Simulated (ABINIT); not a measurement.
# CdO (Monteponite) (Fm-3m) in ABINIT: a series of runs, part 2 of 2

ABINIT 10.8.3 (patched build). The steps go on from the part before.

### Step 3. Band structure, LDA-VWN

Input file run.abi:

```
# Datasets: ground state, then fixed potential
ndtset 2

# Pseudopotentials
pp_dirpath "./"
pseudos "Cd.LDA_PW-JTH.xml, O.LDA_PW-JTH.xml"

# Structure
acell 3*1.0
rprim
     0.0000000000     4.4399115298     4.4399115298
     4.4399115298     0.0000000000     4.4399115298
     4.4399115298     4.4399115298     0.0000000000
ntypat 2
znucl 48 8
natom 2
typat 1 2
xred
     0.0000000000     0.0000000000     0.0000000000
     0.5000000000     0.5000000000     0.5000000000

# Plane-wave basis
ecut 625.861884 eV
pawecutdg 45.0

# Exchange and correlation
ixc -1007

# Bands and occupations
occopt 3
tsmear 0.00183747

# SCF cycle
nstep 100

# Output
iomode 3
prtwf 0
prteig 0
prtebands 0
enunit 1
prtden1 1

# Dataset 1
kptopt1 1
ngkpt1 10 10 10
nshiftk1 1
shiftk1 0.0 0.0 0.0
nband1 13
tolvrs1 1.0e-9

# Dataset 2: bands along G-X-W-K-G-L-U-W-L-K
iscf2 -2
getden2 1
nband2 17
nbdbuf2 2
tolwfr2 1.0e-12
kptopt2 -9
ndivsm2 8
prteig2 1
prtvol2 -3
kptbounds2
     0.0000000000     0.0000000000     0.0000000000
     0.5000000000     0.0000000000     0.5000000000
     0.5000000000     0.2500000000     0.7500000000
     0.3750000000     0.3750000000     0.7500000000
     0.0000000000     0.0000000000     0.0000000000
     0.5000000000     0.5000000000     0.5000000000
     0.6250000000     0.2500000000     0.6250000000
     0.5000000000     0.2500000000     0.7500000000
     0.5000000000     0.5000000000     0.5000000000
     0.3750000000     0.3750000000     0.7500000000
```

Potentials or basis: JTH PAW LDA v2.0.

Run with:

```sh
$ abinit run.abi > log 2>&1
```

run.abo:

```text
.Version 10.8.3 of ABINIT
 DATASET    1 : space group Fm -3 m (#225); Bravais cF (face-center cubic)
================================================================================
 Values of the parameters that define the memory need for DATASET  1.
     intxc =       0    ionmov =       0      iscf =      17    lmnmax =      18
     lnmax =       6     mgfft =      30  mpssoang =       3    mqgrid =    3001
     natom =       2  nloc_mem =       2    nspden =       1   nspinor =       1
    nsppol =       1      nsym =      48    n1xccc =       1    ntypat =       2
    occopt =       3   xclevel =       1
       mpw =         938          nfft =       27000          nkpt =          47
 PAW method is used; the additional fine FFT grid is defined by:
   mgfftf=        40    nfftf =     64000
================================================================================
================================================================================

[... 1890 lines left out ...]
  29.65931
 kpt# 139, nband= 17, wtk=  1.00000, kpt=  0.3750  0.3750  0.7500 (reduced coord)
 -10.55250   -1.31108   -0.85432   -0.68586   -0.23007   -0.11787    2.34631    2.85781
   4.50891   10.98008   14.25116   14.25822   18.44067   20.61249   21.29642   27.03435
  29.85261

== END DATASET(S) ==============================================================
================================================================================

 -outvars: echo values of variables after computation  --------
            acell      1.0000000000E+00  1.0000000000E+00  1.0000000000E+00 Bohr
           etotal1    -6.3831768729E+01
            fcart1    -0.0000000000E+00 -0.0000000000E+00 -0.0000000000E+00
                      -0.0000000000E+00 -0.0000000000E+00 -0.0000000000E+00
            rprim      0.0000000000E+00  4.4399115298E+00  4.4399115298E+00
                       4.4399115298E+00  0.0000000000E+00  4.4399115298E+00
                       4.4399115298E+00  4.4399115298E+00  0.0000000000E+00
           strten1     2.1724220900E-04  2.1724220900E-04  2.1724220900E-04
                       0.0000000000E+00  0.0000000000E+00  0.0000000000E+00
           xangst      0.0000000000E+00  0.0000000000E+00  0.0000000000E+00
                       2.3494999984E+00  2.3494999984E+00  2.3494999984E+00
             xred      0.0000000000E+00  0.0000000000E+00  0.0000000000E+00
                       5.0000000000E-01  5.0000000000E-01  5.0000000000E-01
 Calculation completed.
```

Results:

```
Free energy                                           : -1736.9509 eV
Pressure                                              : -6.4 GPa
Band gap on the k mesh                                : none (metal or under the smearing width)
Valence electrons inside the program's atomic spheres : Cd 10.43; O 4.44
```

Levels at the corners of the path, in eV from the Fermi level:
| point | band 5 | band 6 | band 7 | band 8 | band 9 | band 10 | band 11 | band 12 | band 13 | band 14 |
| --- | --- | --- | --- | --- | --- | --- | --- | --- | --- | --- |
| Γ | -6.53 | -6.53 | -1.59 | -1.59 | -1.59 | -0.71 | 14.25 | 14.61 | 16.73 | 16.73 |
| X | -6.11 | -5.78 | -4.60 | -2.57 | -2.57 | 3.44 | 8.17 | 10.99 | 12.87 | 12.87 |
| W | -6.11 | -5.90 | -3.23 | -3.23 | -2.11 | 5.59 | 8.58 | 8.58 | 10.35 | 14.65 |
| K | -6.21 | -6.09 | -3.63 | -3.12 | -1.47 | 5.00 | 8.27 | 8.28 | 12.46 | 14.64 |
| Γ | -6.53 | -6.53 | -1.59 | -1.59 | -1.59 | -0.71 | 14.25 | 14.61 | 16.73 | 16.73 |
| L | -6.26 | -6.26 | -4.02 | -0.16 | -0.16 | 4.08 | 6.95 | 11.42 | 11.42 | 14.60 |
| U | -6.21 | -6.09 | -3.63 | -3.12 | -1.47 | 5.00 | 8.27 | 8.28 | 12.46 | 14.64 |
| W | -6.11 | -5.90 | -3.23 | -3.23 | -2.11 | 5.59 | 8.58 | 8.58 | 10.35 | 14.65 |
| L | -6.26 | -6.26 | -4.02 | -0.16 | -0.16 | 4.08 | 6.95 | 11.42 | 11.42 | 14.60 |
| K | -6.21 | -6.09 | -3.63 | -3.12 | -1.47 | 5.00 | 8.27 | 8.28 | 12.46 | 14.64 |

Caveat: this crystal is a semiconductor, whose small gap the functional closes, so the metal is an error of the method.

### Step 4. Equation of state, LDA-PZ

Input file run.abi:

```
# Datasets: one volume each
ndtset 7
getwfk -1
scalecart1 3*0.9795861087
scalecart2 3*0.9864848297
scalecart3 3*0.9932883884
scalecart4 3*1.0000000000
scalecart5 3*1.0066227096
scalecart6 3*1.0131594038
scalecart7 3*1.0196128224

# Pseudopotentials
pp_dirpath "./"
pseudos "Cd.LDA_PW-JTH.xml, O.LDA_PW-JTH.xml"

# Structure
acell 3.3226947648 3.3226947648 3.3226947648 Angstrom
rprim
     0.0000000000     0.7071067812     0.7071067812
     0.7071067812     0.0000000000     0.7071067812
     0.7071067812     0.7071067812     0.0000000000
ntypat 2
znucl 48 8
natom 2
typat 1 2
xred
     0.0000000000     0.0000000000     0.0000000000
     0.5000000000     0.5000000000     0.5000000000

# Plane-wave basis
ecut 23.0
pawecutdg 45.0

# k points
kptopt 1
ngkpt 10 10 10
nshiftk 1
shiftk 0.0 0.0 0.0

# Exchange and correlation
ixc 2

# Bands and occupations
nband 13
occopt 3
tsmear 0.00183747

# SCF cycle
nstep 100
tolvrs 1.0e-9

# Output
iomode 3
prtwf 1
prtden 0
prteig 0
prtebands 0
enunit 2
```

Run with:

```sh
$ abinit run.abi > log 2>&1
```

It converged, with:

| Item | Value |
| --- | --- |
| Equilibrium volume | 12.46 Å³/atom |
| Bulk modulus | 163 GPa |
| Pressure derivative of the bulk modulus | 4.9 |

Energy against volume, from the lowest point:
```
volume (Å³/atom)  energy (meV/atom)
          12.191               3.01
          12.451               0.00
          12.710               2.53
          12.970               9.90
          13.229              21.60
          13.488              37.13
          13.748              56.01
```

Caveat: pressures at fixed basis lie under the slope of the energies. Zero-point motion and thermal expansion aren't in these numbers.

### Step 5. Overview

| task | level | potentials or basis | gap on the mesh (eV) | pressure (GPa) |
| --- | --- | --- | --- | --- |
| band structure | SOGGA | JTH PAW PBE v2.0 | none | -2.1 |
| band structure | LDA-VWN | JTH PAW LDA v2.0 | none | -6.4 |
| equation of state | LDA-PZ | JTH PAW LDA v2.0 | - | - |

Alike in all rows: no spin polarisation; cell as given; k mesh 10 × 10 × 10; cutoff (eV) 626; smearing fermi-dirac 0.05 eV.

Caveats: this crystal is a semiconductor, whose small gap the functional closes, so the metal is an error of the method (some runs); the PAW data sets were made with another functional, which shifts forces and pressure a little (some runs); pressures at fixed basis lie under the slope of the energies (some runs).

Absolute energies hang on the potentials; compare differences alone.
